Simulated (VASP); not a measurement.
BaSn5:

```
Ba Sn
1.0
     5.34564    0.00000    0.00000
    -2.67282    4.62946    0.00000
     0.00000    0.00000    7.06383
Ba Sn
1 5
Cartesian
  0.0000 0.0000 3.5319
  2.6728 1.5432 5.5867
  0.0000 0.0000 7.0638
  2.6728 1.5432 1.4771
  0.0000 3.0863 1.4771
  0.0000 3.0863 5.5867
```

The cell is a database's computed one.

Base run:

```yaml
Program: VASP 6.6.1
Functional: PBE
Potentials_or_basis: VASP PAW PBE potentials, release 64 (Ba_sv, Sn_d)
Cutoff: 520 eV
k_mesh: 9 × 9 × 5
Occupations: methfessel-paxton, width 0.1 eV
Spin: no spin polarisation
```

Its results: pressure 2.7 GPa; largest force 0.102 eV/Å.

Task: The run is repeated on the same cell with these changes: functional from PBE to LDA; potentials or basis from VASP PAW PBE potentials, release 64 (Ba_sv, Sn_d) to VASP PAW LDA potentials, release 64 (Ba_sv, Sn_d). What comes out?

Result: Pressure -1.4 GPa; largest force 0.059 eV/Å.

Wall time of the runs with 6 atoms in the input: LDA band structure, 2.2 min; PBE band structure, 2.3 min. They ran on 4 MPI ranks of AMD EPYC 9R45 (Zen 5). The times give a sense of scale, and aren't a controlled comparison. The hosts were shared with other jobs, which can slow a run.
